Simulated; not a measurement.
# NbRu (Pm-3m): notebook

One crystal, NbRu, is run at these levels: PBEsol+D4, RPBE+D3(BJ), RPBE+D4; tasks: relaxation of cell and atoms.

Everything below comes from runs of the program. Logs are shortened: lines on timing, memory, paths and dates and some standing lists are left out, and cuts for length are marked.

### Step 1. The crystal as given

Symmetry: Pm-3m, No. 221, cubic system. Conventional cell: a = 3.184 Å, b = 3.184 Å, c = 3.184 Å, α = 90.00°, β = 90.00°, γ = 90.00°. Around Ru (site symmetry m-3m) lie 8 Nb at 2.76 Å. Nb (site symmetry m-3m) has 8 Ru at 2.76 Å as nearest neighbours.

### Step 2. Relaxation of cell and atoms, PBEsol+D4

File input.yaml:

```yaml
crystal:
  lattice:
    - [3.184, 0.0, 0.0]
    - [0.0, 3.184, 0.0]
    - [0.0, 0.0, 3.184]
  atoms:
    - { symbol: Ru, position: [0.5, 0.5, 0.5] }
    - { symbol: Nb, position: [0.0, 0.0, 0.0] }
hamiltonian:
  xc: pbesol
  pseudopotentials: { kind: paw }
  dispersion: d4
kpoints:
  mp_grid: { grid: [8, 8, 8] }
scf:
  occupations: { method: fermi_dirac, width: 0.05 }
output:
  forces: true
  stress: true
  eigenvalues: true
relax:
  f_tol: 0.01
  max_steps: 40
  cell: { stress_tol: 0.05 }
```

Potentials or basis: built-in PAW.

Launch:

```
dft run input.yaml --threads 2 --pin off --max-ram 5632MiB --backend cpu --events-out ev --progress --plain --runs-dir out
```

Log:

```text
Warning: RAYON_NUM_THREADS=2 ignored (pool sized by the plan → 2); use --threads N
Engine: dft, aarch64-unknown-linux-gnu
Pseudopotentials: kind: paw
Pseudopotential: Ru, paw, valence charge 16, recommended cutoff 420 eV (normal), Ru.paw
Pseudopotential: Nb, paw, valence charge 13, recommended cutoff 420 eV (normal), Nb.paw
Functional definition: PBEsol
  exchange = pbesol_x
  correlation = pbesol_c
Crystal: 2 atoms, lattice volume = 32.279 Å³
Basis set: ecut = 420 eV, 619 PW (Γ), exchange–correlation on 48×48×48 points (8 copies of the dense FFT grid, shifted against one another)
Bands: 19, of which v1, the nominal top of the filled ones, is band 15 counted from 1 (14 counted from 0)
Symmetry: 48 space group operations
Space group: Pm-3m (ITA 221), of the structure as read, at distance tolerance 3.2e-5 Å
k-points: 35 of 512
Non-local potential: Ru, projectors of the file, l = 0: 3, l = 1: 2, l = 2: 2, l = 3: 1
Non-local potential: Nb, projectors of the file, l = 0: 3, l = 1: 2, l = 2: 2, l = 3: 1
PAW form: soft (Blöchl's): semilocal exchange-correlation on the pseudo side does not see the compensation charge
PAW frozen core: Ru, regenerated for the run's functional, and the local potential with it (the file was generated under x = pbe(κ = 0.804, μ = 0.2195149727645171), c = pbe(β = 0.06672455060314922))
PAW frozen core: Nb, regenerated for the run's functional, and the local potential with it (the file was generated under x = pbe(κ = 0.804, μ = 0.2195149727645171), c = pbe(β = 0.06672455060314922))
PAW one-centre angular grid: Ru, 590 points (default); XC on 64 Gauss nodes
PAW one-centre angular grid: Nb, 590 points (default); XC on 64 Gauss nodes
Initial density: superposition of atomic densities (neutral atoms: chi_scale 0, normalization atom), corrected by the library's trained network
Initial wavefunctions: pseudopotential atomic-orbital guess
Functional: x = pbesol(κ = 0.804, μ = 0.12345679012345678), c = pbesol(β = 0.046)
SCF iter   1: F=—  HF=-10312.684494 eV  |F-HF|=—  |Δ(HF+E_count)|=         —  Δρ=7.25e-3  dr2=1.74e-2  ethr=1.77e-3  ⟨swp⟩=5.0  Hψ=2810  notcnv=0
preconditioner: auto → none  [metal: Δε(μ)=0.018 eV  Ē_g=4.951 eV  σ=0.050 eV  W_gap=0.09  n_scr=6 (ndim 8)  ℏωp=23.6 eV  f_vac=0.000  D(μ)=3.91/eV (n_scr^D=56)  sad-step TF]
SCF iter   2: F=—  HF=-10312.683187 eV  |F-HF|=—  |Δ(HF+E_count)|=   1.31e-3  Δρ=3.71e-3  dr2=4.40e-3  ethr=6.00e-5  ⟨swp⟩=2.2  Hψ=1122  notcnv=0
SCF iter   3: F=—  HF=-10312.682473 eV  |F-HF|=—  |Δ(HF+E_count)|=   7.14e-4  Δρ=2.75e-4  dr2=1.30e-5  ethr=1.52e-5  ⟨swp⟩=2.1  Hψ=872  notcnv=0
SCF iter   4: F=—  HF=-10312.682472 eV  |F-HF|=—  |Δ(HF+E_count)|=   1.21e-6  Δρ=4.96e-5  dr2=5.73e-7  ethr=4.47e-8  ⟨swp⟩=2.0  Hψ=1169  notcnv=0
iter 5 did not close the SCF: its close was put off for the readings that it lacked (scf_convergence_deferred on its scf_iter line)
SCF iter   5: F=-10312.682472 eV  HF=-10312.682472 eV  |F-HF|=1.29e-8  |Δ(HF+E_count)|=   1.02e-7  Δρ=7.01e-6  dr2=1.65e-8  ethr=1.97e-9  ⟨swp⟩=1.7  Hψ=887  notcnv=0
SCF iter   6: F=-10312.682472 eV  HF=-10312.682472 eV  |F-HF|=6.22e-10  |Δ(HF+E_count)|=   3.58e-9  Δρ=1.27e-6  dr2=6.82e-10  ethr=5.68e-11  ⟨swp⟩=2.0  Hψ=2043  notcnv=0
SCF 1 converged in 6 iterations: F = -10312.682472 eV  dr2 = 6.82e-10
relax step   1: F+E_penalty+E_count = -10312.68247212 eV  Δ(F+E_penalty+E_count) = +0.000e0 eV  max|allowed force component| = 2.649e-29 eV/Å  Δτ_max = 0.0000 Å  P = -11.811 GPa  Ω = 32.279 Å³  (6 SCF iters, dr2 threshold 1.00e-7 eV, accepted)
Crystal: 2 atoms, lattice volume = 27.879 Å³
Basis set: ecut = 420 eV, 515 PW (Γ), exchange–correlation on 48×48×48 points (8 copies of the dense FFT grid, shifted against one another)
Initial density: handed on by an earlier stage of this run
Initial wavefunctions: those handed on with the density
iter 1 solved again at ethr=1.66e-3 eV; its pass at ethr=3.10e-3 eV (dr2=4.83e-1 eV) is discarded
SCF iter   1: F=—  HF=-10312.553307 eV  |F-HF|=—  |Δ(HF+E_count)|=         —  Δρ=3.25e-2  dr2=4.81e-1  ethr=1.66e-3  ⟨swp⟩=1.0  Hψ=3779  notcnv=0
preconditioner: auto → none  [metal: Δε(μ)=0.038 eV  Ē_g=5.820 eV  σ=0.050 eV  W_gap=0.18  n_scr=6 (ndim 8)  ℏωp=25.4 eV  f_vac=0.000  D(μ)=2.94/eV (n_scr^D=32)]
SCF iter   2: F=—  HF=-10312.513182 eV  |F-HF|=—  |Δ(HF+E_count)|=   4.01e-2  Δρ=1.25e-2  dr2=7.78e-2  ethr=1.66e-3  ⟨swp⟩=1.9  Hψ=734  notcnv=0
SCF iter   3: F=—  HF=-10312.504908 eV  |F-HF|=—  |Δ(HF+E_count)|=   8.27e-3  Δρ=2.25e-3  dr2=1.82e-3  ethr=2.68e-4  ⟨swp⟩=2.0  Hψ=792  notcnv=0
[... 21 lines left out ...]
preconditioner: auto → none  [metal: Δε(μ)=0.026 eV  Ē_g=5.253 eV  σ=0.050 eV  W_gap=0.13  n_scr=6 (ndim 8)  ℏωp=24.2 eV  f_vac=0.000  D(μ)=3.74/eV (n_scr^D=56)]
SCF iter   2: F=—  HF=-10312.744890 eV  |F-HF|=—  |Δ(HF+E_count)|=   1.41e-4  Δρ=7.03e-4  dr2=2.90e-4  ethr=6.94e-6  ⟨swp⟩=1.0  Hψ=665  notcnv=0
SCF iter   3: F=—  HF=-10312.744863 eV  |F-HF|=—  |Δ(HF+E_count)|=   2.68e-5  Δρ=1.41e-4  dr2=8.05e-6  ethr=1.00e-6  ⟨swp⟩=1.0  Hψ=665  notcnv=0
SCF iter   4: F=—  HF=-10312.744863 eV  |F-HF|=—  |Δ(HF+E_count)|=   4.65e-7  Δρ=3.21e-5  dr2=1.31e-7  ethr=2.78e-8  ⟨swp⟩=1.1  Hψ=673  notcnv=0
iter 5 did not close the SCF: its close was put off for the readings that it lacked (scf_convergence_deferred on its scf_iter line)
SCF iter   5: F=-10312.744863 eV  HF=-10312.744863 eV  |F-HF|=9.31e-10  |Δ(HF+E_count)|=   9.46e-9  Δρ=3.55e-6  dr2=2.13e-9  ethr=4.51e-10  ⟨swp⟩=2.0  Hψ=1149  notcnv=0
SCF iter   6: F=-10312.744863 eV  HF=-10312.744863 eV  |F-HF|=3.82e-11  |Δ(HF+E_count)|=  3.46e-11  Δρ=4.03e-7  dr2=5.22e-11  ethr=7.35e-12  ⟨swp⟩=1.3  Hψ=1970  notcnv=0
SCF 4 converged in 6 iterations: F = -10312.744863 eV  dr2 = 5.22e-11
relax step   4: F+E_penalty+E_count = -10312.74486262 eV  Δ(F+E_penalty+E_count) = -1.492e-3 eV  max|allowed force component| = 6.574e-30 eV/Å  Δτ_max = 0.0000 Å  P = -0.019 GPa  Ω = 30.670 Å³  energy of the carried Pulay correction = +2.997e-4 eV  (6 SCF iters, dr2 threshold 2.00e-7 eV, accepted)
Initial wavefunctions: pseudopotential atomic-orbital guess (no wavefunctions were taken with the density)
iter 1 solved again at ethr=3.18e-8 eV; its pass at ethr=3.10e-3 eV (dr2=9.23e-6 eV) is discarded
SCF iter   1: F=—  HF=-10312.744515 eV  |F-HF|=—  |Δ(HF+E_count)|=         —  Δρ=9.48e-5  dr2=4.02e-7  ethr=3.18e-8  ⟨swp⟩=3.0  Hψ=4779  notcnv=0
preconditioner: auto → none  [metal: Δε(μ)=0.028 eV  Ē_g=5.257 eV  σ=0.050 eV  W_gap=0.14  n_scr=6 (ndim 8)  ℏωp=24.2 eV  f_vac=0.000  D(μ)=3.76/eV (n_scr^D=56)]
SCF iter   2: F=—  HF=-10312.744515 eV  |F-HF|=—  |Δ(HF+E_count)|=   1.05e-7  Δρ=4.44e-5  dr2=7.54e-8  ethr=1.39e-9  ⟨swp⟩=2.1  Hψ=1174  notcnv=0
SCF iter   3: F=—  HF=-10312.744515 eV  |F-HF|=—  |Δ(HF+E_count)|=   3.68e-8  Δρ=6.14e-6  dr2=3.28e-9  ethr=2.60e-10  ⟨swp⟩=2.9  Hψ=1177  notcnv=0
SCF iter   4: F=—  HF=-10312.744515 eV  |F-HF|=—  |Δ(HF+E_count)|=  9.62e-10  Δρ=1.23e-6  dr2=1.19e-10  ethr=1.13e-11  ⟨swp⟩=3.0  Hψ=1227  notcnv=0
iter 5 did not close the SCF: its close was put off for the readings that it lacked (scf_convergence_deferred on its scf_iter line)
SCF iter   5: F=-10312.744515 eV  HF=-10312.744515 eV  |F-HF|=0.00e0  |Δ(HF+E_count)|=  7.09e-11  Δρ=5.68e-8  dr2=6.74e-13  ethr=1.00e-12  ⟨swp⟩=1.0  Hψ=665  notcnv=0
SCF iter   6: F=-10312.744515 eV  HF=-10312.744515 eV  |F-HF|=1.82e-12  |Δ(HF+E_count)|=    0.00e0  Δρ=1.31e-8  dr2=2.90e-14  ethr=1.00e-12  ⟨swp⟩=3.0  Hψ=2503  notcnv=0
SCF 5 converged in 6 iterations: F = -10312.744515 eV  dr2 = 2.90e-14
relax step   5: F+E_penalty+E_count = -10312.74451504 eV  Δ(F+E_penalty+E_count) = +3.476e-4 eV  max|allowed force component| = 5.325e-30 eV/Å  Δτ_max = 0.0000 Å  P = -0.008 GPa  Ω = 30.670 Å³  stress off target by 7.75e-3 GPa  SCF on the basis re-selected at this cell (its energy is not comparable with the rows above)  (6 SCF iters)
basis re-selected at this cell: Δ(F+E_penalty+E_count) = +3.476e-4 eV, ΔP = +0.011 GPa vs the last step (what re-selecting the basis moved, of the pressure what is left beyond the Pulay correction that the steps carried, after the strain that the cell walked since its last selection, with what the two solves' SCF thresholds leave and, on support functions, any second-order correction that the steps lacked; it is no measure of the basis error at this ecutwfc). This SCF's stress stands 7.75e-3 GPa from its target on what of the cell is left free (relax.cell.stress_tol is 5.00e-2 GPa) and its largest allowed force component is 5.32e-30 eV/Å (relax.f_tol is 1.00e-2 eV/Å): within both
SCF converged after 6 iterations
Free energy (F): -10312.744515 eV
Harris-Foulkes:  -10312.744515 eV  (|F-HF|=1.82e-12)
Internal energy: -10312.714668 eV  (E = F + TS)
E sigma→0 (E₀):  -10312.729592 eV
Entropy (-TS):   -0.029847 eV (-14.923 meV/atom)
Fermi energy:    21.647488 eV
--- Per-component energies (eV) ---
  E_band       = -121.781760
  E_kinetic    = 912.103672
  E_local      = -2019.215445  (includes V_loc(G=0)·N_el)
  E_nonlocal   = 465.973528
  E_hartree    = 651.936756
  E_xc         = -365.068111
  E_vxc        = -452.624667  (∫ρ·V_xc dr)
  E_paw        = -6417.462197  (= ΣΔE_a)
  E_vpaw       = -331.892161  (= ΣTr[D̂ρ^β])
  E_aug_tail   = -0.000194  (compensation charges beyond the density's cutoff)
  E_ewald      = -3540.926182
  E_disp       = -0.498499  (pairwise vdW)
  E_core_change = 0.442005  (= ΣΔE_core)
  E_smearing   = -0.029847  (= −TS)
  E_closure    = 0.000000  (closes the sum)
  Σ components = -10312.744515   (vs F -10312.744515, Δ=0.00e0)
--- Forces (eV/Å), atoms counted from 1 ---
  atom   1  Ru     0.00000000     0.00000000     0.00000000
  atom   2  Nb    -0.00000000    -0.00000000    -0.00000000
  max |Σ_I F_I| component: 1.04e-29 eV/Å
--- Stress (GPa, compression-positive) ---
       -0.007754       0.000000      -0.000000
        0.000000      -0.007754      -0.000000
       -0.000000       0.000000      -0.007754
  P = ⅓ Tr σ = -0.0078 GPa (-0.078 kbar)
--- Band table (eV; the first three rows and the last of 35) ---
  k-point 0: bands = ["-51.4507", "-33.7764", "-21.4513", "-21.4513", "-21.4513", "-9.6737", "-9.6737", "-9.6737", "13.8485", "15.5731", "15.5731", "19.2208", "19.2208", "19.2208", "22.5064", "22.5064", "25.2701", "25.2701", "25.2701"]
  k-point 1: bands = ["-51.4493", "-33.7721", "-21.4662", "-21.4485", "-21.4485", "-9.7451", "-9.6731", "-9.6731", "14.1951", "15.7463", "15.8591", "19.1981", "19.1981", "19.3378", "22.1083", "22.6518", "24.4026", "24.4026", "25.0303"]
  k-point 2: bands = ["-51.4461", "-33.7618", "-21.5022", "-21.4420", "-21.4420", "-9.9142", "-9.6717", "-9.6717", "15.1388", "16.2516", "16.5787", "19.1823", "19.1823", "19.6591", "21.1016", "22.9566", "22.9566", "22.9782", "24.4253"]
  k-point 34: bands = ["-51.4246", "-33.6660", "-21.5456", "-21.5456", "-21.5456", "-10.0540", "-10.0540", "-10.0540", "18.0601", "18.0601", "18.0601", "18.5998", "18.5998", "18.5998", "21.4676", "21.4676", "25.2190", "25.2190", "28.9360"]
--- Relaxed structure (4 steps of the walk, 3 accepted, 1 SCFs on fresh bases) ---
  F+E_penalty+E_count = -10312.74451504 eV   max|allowed force component| = 5.325e-30 eV/Å   (the final SCF, on the basis selected at the relaxed cell)
  cell:  # Å, volume = 30.6702 Å³
    - [3.1302025089816494, 3.209883240645393e-34, 3.2098832406453924e-35]
    - [3.209883240645393e-34, 3.1302025089816494, 6.419766481290786e-35]
    - [3.2098832406453924e-35, 6.419766481290786e-35, 3.1302025089816494]
  atoms:
    - { symbol: Ru, position: [0.5, 0.5, 0.5] }
    - { symbol: Nb, position: [-3.6675525134129417e-47, 2.4641368449493204e-47, -1.1461101604415443e-48] }
```

Wall time 5 s (2 threads of Arm Neoverse V1, shared host); peak memory 0.31 GiB.

What came out:

```yaml
Free_energy: -10312.7445 eV
Relaxed_volume: 15.34 Å³/atom
Relaxed_cell: a = 3.130 Å, b = 3.130 Å, c = 3.130 Å, α = 90.00°, β = 90.00°, γ = 90.00°
Space_group_after_relaxing_to_0.05_Å: Pm-3m (No. 221)
Energy_gained_by_relaxing: 31.0 meV/atom
Ionic_steps: 4
Pressure_after_relaxing: 0.0 GPa
Band_gap_on_the_k_mesh: none (metal or under the smearing width)
```

Step by step:
```tsv
step	energy change (eV)	largest force (eV/Å)	volume (Å³)
1	0.0000	0.0000	32.28
2	-0.0609	0.0000	30.90
3	-0.0624	0.0000	30.67
4	-0.0620	0.0000	30.67
```

Final structure:
```cif
data_structure
_symmetry_space_group_name_H-M 'P 1'
_symmetry_Int_Tables_number 1
_cell_length_a 3.1302
_cell_length_b 3.1302
_cell_length_c 3.1302
_cell_angle_alpha 90.000
_cell_angle_beta 90.000
_cell_angle_gamma 90.000
_cell_volume 30.67
loop_
_atom_site_label
_atom_site_type_symbol
_atom_site_fract_x
_atom_site_fract_y
_atom_site_fract_z
_atom_site_occupancy
Ru1 Ru 0.50000 0.50000 0.50000 1
Nb1 Nb 0.00000 0.00000 0.00000 1
```

Levels at points of the mesh, in eV from the Fermi level:
```
              k point  band 12  band 13  band 14  band 15  band 16  band 17
   (0.00, 0.00, 0.00)    -2.43    -2.43    -2.43     0.86     0.86     3.62
  (0.00, 0.00, -0.50)    -2.55    -2.32    -2.32    -1.37    -0.30    -0.30
 (0.00, -0.50, -0.50)    -4.19    -0.26     0.10     1.15     1.15     1.41
(-0.50, -0.50, -0.50)    -3.05    -3.05    -3.05    -0.18    -0.18     3.57
```

Caveat: the plane-wave basis is chosen anew once the cell has moved, so the energies of steps on either side of that aren't comparable; pairwise dispersion overbinds metals, which lowers pressure and volume; the PAW data sets come from PBE, with cores solved anew for the run's functional, which leaves a small shift of forces and pressure.

### Step 3. Relaxation of cell and atoms, RPBE+D3(BJ)

Edit input.yaml of step 2 so:

```diff
@@ -9,5 +9,5 @@
 hamiltonian:
-  xc: pbesol
+  xc: rpbe
   pseudopotentials: { kind: paw }
-  dispersion: d4
+  dispersion: d3bj
 kpoints:
```

Potentials or basis: built-in PAW.

Launch:

```
dft run input.yaml --threads 2 --pin off --max-ram 5632MiB --backend cpu --events-out ev --progress --plain --runs-dir out
```

Wall time 4.3 s (2 threads of Arm Neoverse V1, shared host); peak memory 0.31 GiB.

The run converged. Its results:

- Free energy: -10453.9833 eV
- Relaxed volume: 13.67 Å³/atom
- Relaxed cell: a = 3.013 Å, b = 3.013 Å, c = 3.013 Å, α = 90.00°, β = 90.00°, γ = 90.00°
- Space group after relaxing (to 0.05 Å): Pm-3m (No. 221)
- Energy gained by relaxing: 369.2 meV/atom
- Ionic steps: 5
- Pressure after relaxing: 0.0 GPa
- Band gap on the k mesh: none (metal or under the smearing width)

Step by step:
```csv
step,energy change (eV),largest force (eV/Å),volume (Å³)
1,0.0000,0.0000,32.28
2,-0.7334,0.0000,27.78
3,-0.7407,0.0000,27.20
4,-0.7414,0.0000,27.34
5,-0.7384,0.0000,27.34
```

Final structure:
```xyz
2
Lattice="3.0125 0.0000 0.0000 0.0000 3.0125 0.0000 0.0000 0.0000 3.0125" Properties=species:S:1:pos:R:3 pbc="T T T"
Ru    1.5063    1.5063    1.5063
Nb    0.0000    0.0000    0.0000
```

Levels at points of the mesh, in eV from the Fermi level:
```csv
k point,band 10,band 11,band 12,band 13,band 14,band 15,band 16,band 17,band 18,band 19
"(0.00, 0.00, 0.00)",-7.10,-7.10,-2.84,-2.84,-2.84,0.95,0.95,4.20,4.20,4.20
"(0.00, 0.00, -0.50)",-4.71,-4.43,-3.11,-2.67,-2.67,-1.63,-0.40,-0.40,1.52,1.97
"(0.00, -0.50, -0.50)",-6.61,-4.89,-4.89,-0.27,0.19,1.59,1.59,1.59,3.93,4.70
"(-0.50, -0.50, -0.50)",-3.96,-3.96,-3.43,-3.43,-3.43,-0.16,-0.16,4.13,4.13,8.37
```

Caveat: the volume moved by over 15 %; the plane-wave basis is chosen anew once the cell has moved, so the energies of steps on either side of that aren't comparable; the volume moved by -15 % from the deposited cell, more than functionals usually miss; pairwise dispersion overbinds metals, which lowers pressure and volume; the PAW data sets come from PBE, with cores solved anew for the run's functional, which leaves a small shift of forces and pressure.

### Step 4. Relaxation of cell and atoms, RPBE+D4

Edit input.yaml of step 3 so:

```diff
@@ -11,3 +11,3 @@
   pseudopotentials: { kind: paw }
-  dispersion: d3bj
+  dispersion: d4
 kpoints:
```

Launch:

```
dft run input.yaml --threads 2 --pin off --max-ram 5632MiB --backend cpu --events-out ev --progress --plain --runs-dir out
```

It took 4.9 s on 2 threads of Arm Neoverse V1, shared host; peak memory 0.31 GiB.

It converged, with:

| Item | Value |
| --- | --- |
| Free energy | -10447.0059 eV |
| Relaxed volume | 15.73 Å³/atom |
| Relaxed cell | a = 3.157 Å, b = 3.157 Å, c = 3.157 Å, α = 90.00°, β = 90.00°, γ = 90.00° |
| Space group after relaxing (to 0.05 Å) | Pm-3m (No. 221) |
| Energy gained by relaxing | 7.4 meV/atom |
| Ionic steps | 4 |
| Pressure after relaxing | 0.0 GPa |
| Band gap on the k mesh | none (metal or under the smearing width) |

Step by step:
| step | energy change (eV) | largest force (eV/Å) | volume (Å³) |
| --- | --- | --- | --- |
| 1 | 0.0000 | 0.0000 | 32.28 |
| 2 | -0.0151 | 0.0000 | 31.53 |
| 3 | -0.0152 | 0.0000 | 31.46 |
| 4 | -0.0149 | 0.0000 | 31.46 |

Final structure:
```cif
data_structure
_symmetry_space_group_name_H-M 'P 1'
_symmetry_Int_Tables_number 1
_cell_length_a 3.1570
_cell_length_b 3.1570
_cell_length_c 3.1570
_cell_angle_alpha 90.000
_cell_angle_beta 90.000
_cell_angle_gamma 90.000
_cell_volume 31.46
loop_
_atom_site_label
_atom_site_type_symbol
_atom_site_fract_x
_atom_site_fract_y
_atom_site_fract_z
_atom_site_occupancy
Ru1 Ru 0.50000 0.50000 0.50000 1
Nb1 Nb 0.00000 0.00000 0.00000 1
```

Levels at points of the mesh, in eV from the Fermi level:
| k point | band 11 | band 12 | band 13 | band 14 | band 15 | band 16 | band 17 | band 18 |
| --- | --- | --- | --- | --- | --- | --- | --- | --- |
| (0.00, 0.00, 0.00) | -5.84 | -2.35 | -2.35 | -2.35 | 0.83 | 0.83 | 3.45 | 3.45 |
| (0.00, 0.00, -0.50) | -3.85 | -2.42 | -2.27 | -2.27 | -1.34 | -0.28 | -0.28 | 1.06 |
| (0.00, -0.50, -0.50) | -4.04 | -4.04 | -0.26 | 0.10 | 1.09 | 1.09 | 1.34 | 3.27 |
| (-0.50, -0.50, -0.50) | -3.52 | -2.95 | -2.95 | -2.95 | -0.18 | -0.18 | 3.42 | 3.42 |

Caveat: the plane-wave basis is chosen anew once the cell has moved, so the energies of steps on either side of that aren't comparable; pairwise dispersion overbinds metals, which lowers pressure and volume; the PAW data sets come from PBE, with cores solved anew for the run's functional, which leaves a small shift of forces and pressure.

### Step 5. Overview

```tsv
level	gap on the mesh (eV)	pressure (GPa)	relaxed volume (Å³/atom)
PBEsol+D4	none	0.0	15.34
RPBE+D3(BJ)	none	0.0	13.67
RPBE+D4	none	0.0	15.73
```

Alike in all rows: task relaxation of cell and atoms; potentials or basis built-in PAW; no spin polarisation; cell relaxed; k mesh 8 × 8 × 8; cutoff (eV) 420; smearing fermi-dirac 0.05 eV.

Caveats: the plane-wave basis is chosen anew once the cell has moved, so the energies of steps on either side of that aren't comparable; pairwise dispersion overbinds metals, which lowers pressure and volume; the PAW data sets come from PBE, with cores solved anew for the run's functional, which leaves a small shift of forces and pressure; the volume moved by over 15 % (some runs); the volume moved by -15 % from the deposited cell, more than functionals usually miss (some runs).

Absolute energies hang on the potentials; compare differences alone.
